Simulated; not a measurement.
The cell is COD entry 1539468, as deposited and not checked against the literature; nothing was relaxed.

Input and log of a run on K3Sb: DFT, PBE, all-electron LAPW, scalar-relativistic.

```yaml
crystal:
  lattice:
    - [0.0, 4.2465, 4.2465]
    - [4.2465, 0.0, 4.2465]
    - [4.2465, 4.2465, 0.0]
  atoms:
    - { symbol: K, position: [0.5, 0.5, 0.5] }
    - { symbol: K, position: [0.75, 0.75, 0.75] }
    - { symbol: K, position: [0.25, 0.25, 0.25] }
    - { symbol: Sb, position: [0.0, 0.0, 0.0] }
kpoints:
  mp_grid: { grid: [7, 7, 7] }
  band_path:
    path:
      - [0.0, 0.0, 0.0]
      - [0.5, 0.0, 0.5]
      - [0.625, 0.25, 0.625]
      - [0.375, 0.375, 0.75]
      - [0.0, 0.0, 0.0]
      - [0.5, 0.5, 0.5]
      - [0.5, 0.25, 0.75]
      - [0.5, 0.0, 0.5]
    npoints: 8
scf:
  occupations: { method: fermi_dirac, width: 0.03 }
hamiltonian:
  xc: pbe
  pseudopotentials: { kind: all_electron, lapw: { basis_error: 0.0005 } }
output:
  forces: true
  stress: true
  eigenvalues: true
  populations: true
  dos: { projected: true, de: 0.2, e_range: [-14, 8] }
```

The log:

```
K: projections on atomic orbitals take those of the free atom 1s2 2s2 2p6 3s2 3p6 4s1, of charge +0.00 (hamiltonian.pseudopotentials.projection_atoms)
Sb: projections on atomic orbitals take those of the free atom 1s2 2s2 2p6 3s2 3p6 3d10 4s2 4p6 4d10 5s2 5p3, of charge +0.00 (hamiltonian.pseudopotentials.projection_atoms)
LAPW: plane waves up to 5.585 Å⁻¹, error target 5.0e-4 eV per atom; small_component_spin mean_spin; K in spheres of 1.779 Å, 9 of its electrons in bands, Dirac shells []; Sb in spheres of 1.898 Å, 23 of its electrons in bands, Dirac shells []
Engine: dft
Pseudopotentials: kind: all_electron
Pseudopotential: K, LAPW, valence charge 9, Koelling and Harmon's equation, gaussian nucleus
Pseudopotential: Sb, LAPW, valence charge 23, Koelling and Harmon's equation, gaussian nucleus
Functional definition: PBE
  parameter kappa = 0.804
  parameter beta = 0.06672455060314922
  exchange = pbe_x(kappa = kappa, mu = beta*pi^2/3)
  correlation = pbe_c(beta = beta)
Crystal: 4 atoms, lattice volume = 153.152 Å³
Basis set: ecut = 118.83572307408713 eV, 459 PW (Γ), exchange–correlation at level 2
Bands: 30, of which v1, the nominal top of the filled ones, is band 25 counted from 1 (24 counted from 0)
Symmetry: 48 space group operations
Space group: Fm-3m (ITA 225), of the structure as read, at distance tolerance 5.4e-5 Å
k-points: 20 of 343
Non-local potential: K, projectors of the file, none
Non-local potential: Sb, projectors of the file, none
Initial density: superposition of atomic densities (chi_scale 0.1, normalization cell, long waves kept (reshape's long-wave potential 0.00 eV rms))
Initial wavefunctions: plane waves of lowest kinetic energy (no species holds an atomic orbital)
Functional: x = pbe(κ = 0.804, μ = 0.2195149727645171), c = pbe(β = 0.06672455060314922)
iter 1 solved again at ethr=5.21e-3 eV; its pass at ethr=1.00e-1 eV (dr2=2.60e0 eV) is discarded
SCF iter   1: F=—  HF=-225524.507108 eV  |F-HF|=—  |Δ(HF+E_count)|=         —  Δρ=1.90e-2  dr2=2.60e0  ethr=5.21e-3  ⟨swp⟩=2.8  Hψ=4059  notcnv=0
preconditioner: auto → Resta (q_TF=auto, 2.264 Å⁻¹)  ε∞=2.3  [insulator: Δε(μ)=1.582 eV  Ē_g=13.673 eV  σ=0.030 eV  W_gap=1.00  n_scr=26 (ndim 8)  ℏωp=15.3 eV  f_vac=0.000  D(μ)=0.00/eV (n_scr^D=0)  ε∞_Penn≈2.3]
SCF iter   2: F=—  HF=-225523.635626 eV  |F-HF|=—  |Δ(HF+E_count)|=   8.71e-1  Δρ=6.61e-3  dr2=3.09e-1  ethr=5.21e-3  ⟨swp⟩=3.1  Hψ=2055  notcnv=0  defer=1
SCF iter   3: F=—  HF=-225523.604564 eV  |F-HF|=—  |Δ(HF+E_count)|=   3.11e-2  Δρ=3.76e-3  dr2=1.01e-1  ethr=6.19e-4  ⟨swp⟩=2.3  Hψ=2046  notcnv=0  defer=1
iter 4 solved again at ethr=2.80e-6 eV; its pass at ethr=2.02e-4 eV (dr2=1.40e-3 eV) is discarded
SCF iter   4: F=—  HF=-225523.604958 eV  |F-HF|=—  |Δ(HF+E_count)|=         —  Δρ=8.61e-4  dr2=1.40e-3  ethr=2.80e-6  ⟨swp⟩=2.1  Hψ=3310  notcnv=0
the basis was enlarged: its passes take 1.3 MiB over the memory plan, 1 of 1 planned eigensolver slots
SCF iter   5: F=—  HF=-225523.601729 eV  |F-HF|=—  |Δ(HF+E_count)|=   3.23e-3  Δρ=2.54e-4  dr2=1.51e-4  ethr=2.80e-6  ⟨swp⟩=3.0  Hψ=2010  notcnv=0
SCF iter   6: F=—  HF=-225523.601887 eV  |F-HF|=—  |Δ(HF+E_count)|=   1.58e-4  Δρ=6.54e-5  dr2=1.19e-5  ethr=3.02e-7  ⟨swp⟩=3.0  Hψ=2001  notcnv=0
SCF iter   7: F=—  HF=-225523.601910 eV  |F-HF|=—  |Δ(HF+E_count)|=   2.38e-5  Δρ=1.88e-5  dr2=1.21e-6  ethr=2.37e-8  ⟨swp⟩=3.0  Hψ=2003  notcnv=0
SCF iter   8: F=-225523.601912 eV  HF=-225523.601912 eV  |F-HF|=3.29e-9  |Δ(HF+E_count)|=   1.22e-6  Δρ=2.45e-6  dr2=2.44e-8  ethr=2.41e-9  ⟨swp⟩=3.0  Hψ=2013  notcnv=0
SCF 1 converged in 8 iterations: F = -225523.601912 eV  dr2 = 2.44e-8
NSCF: frozen V_eff on 57 k-points
SCF converged after 8 iterations
Free energy (F): -225523.601912 eV
Harris-Foulkes:  -225523.601912 eV  (|F-HF|=3.29e-9)
Internal energy: -225523.601911 eV  (E = F + TS)
E sigma→0 (E₀):  -225523.601911 eV
Entropy (-TS):   -0.000000 eV (-0.000 meV/atom)
Fermi energy:    5.731222 eV
--- Per-component energies (eV) ---
  E_band       = -1318.999976
  E_kinetic    = 235365.584408
  E_xc         = -7374.800357
  E_electrostatic = -453514.385963  (all electrons and nuclei)
  E_smearing   = -0.000000  (= −TS)
  E_closure    = 0.000000  (closes the sum)
  E_atoms      = -225514.839940  (free atoms, spherical and without spin; not in F)
  Σ components = -225523.601912   (vs F -225523.601912, Δ=0.00e0)
  Basis errors (estimates in eV, not in F): energy 1.4e-4 per atom: plane waves 1.2e-4 (6.6e-5 summed), levels above the bands 4.2e-50, relativity 1.4e-9, radial functions 2.2e-5, core shells 2.2e-8; eigenvalues (radial functions only) 5.8e-7; not estimated: angular momenta, meshes, grids; target (lapw.basis_error) 5.0e-4; muffin-tin radii K 1.779 Å, Sb 1.898 Å
--- Forces (eV/Å), atoms counted from 1 ---
  atom   1  K     -0.00000000     0.00000000    -0.00000000
  atom   2  K     -0.00000000     0.00000000     0.00000000
  atom   3  K     -0.00000000     0.00000000    -0.00000000
  atom   4  Sb     0.00000000    -0.00000000     0.00000000
  max |Σ_I F_I| component: 9.25e-18 eV/Å
--- Stress (GPa, compression-positive) ---
        0.306818       0.000000      -0.000000
        0.000000       0.306818      -0.000000
       -0.000000      -0.000000       0.306818
  P = ⅓ Tr σ = 0.3068 GPa (3.068 kbar)
--- Band table (eV; the first three rows and the last of 20) ---
  k-point 0: bands = ["-136.8084", "-89.7707", "-89.7707", "-89.7707", "-26.2388", "-25.2332", "-25.2186", "-21.5612", "-21.5612", "-21.5612", "-21.5568", "-21.5568", "-9.7456", "-9.7456", "-9.7456", "-8.7905", "-8.7905", "-8.7905", "-8.6948", "-8.6948", "-8.6948", "-1.9049", "5.2976", "5.2976", "5.2976", "6.0497", "8.1927", "8.1927", "9.0105", "9.0105"]
  k-point 1: bands = ["-136.8084", "-89.7707", "-89.7707", "-89.7707", "-26.2386", "-25.2326", "-25.2194", "-21.5612", "-21.5612", "-21.5611", "-21.5568", "-21.5568", "-9.7471", "-9.7471", "-9.7467", "-8.7854", "-8.7854", "-8.7826", "-8.7060", "-8.6987", "-8.6987", "-1.8713", "4.8271", "5.2764", "5.2764", "6.6942", "8.3009", "8.3009", "8.8817", "9.0603"]
  k-point 2: bands = ["-136.8084", "-89.7707", "-89.7707", "-89.7707", "-26.2381", "-25.2309", "-25.2217", "-21.5611", "-21.5611", "-21.5610", "-21.5568", "-21.5568", "-9.7505", "-9.7505", "-9.7488", "-8.7721", "-8.7721", "-8.7656", "-8.7301", "-8.7094", "-8.7094", "-1.7961", "4.3505", "5.2328", "5.2328", "7.4397", "8.5486", "8.5486", "9.0080", "9.2125"]
  k-point 19: bands = ["-136.8084", "-89.7707", "-89.7707", "-89.7707", "-26.2373", "-25.2271", "-25.2264", "-21.5611", "-21.5610", "-21.5610", "-21.5568", "-21.5568", "-9.7641", "-9.7534", "-9.7471", "-8.8119", "-8.7830", "-8.7441", "-8.7278", "-8.6986", "-8.6924", "-1.6941", "4.5650", "4.6419", "5.1018", "7.3440", "8.4398", "8.9610", "9.2908", "9.5935"]
--- Löwdin populations: 4 sites ---
  site symbol       q [e]
     0      K     18.3592
     1      K     18.4319
     2      K     18.4319
     3     Sb     52.5476
  spilling = 0.002124 (of n_electrons = 108.000000)
```

The run behind this (4 atoms in its input) needed 18 s on one thread (processor not recorded). The program was a development build.
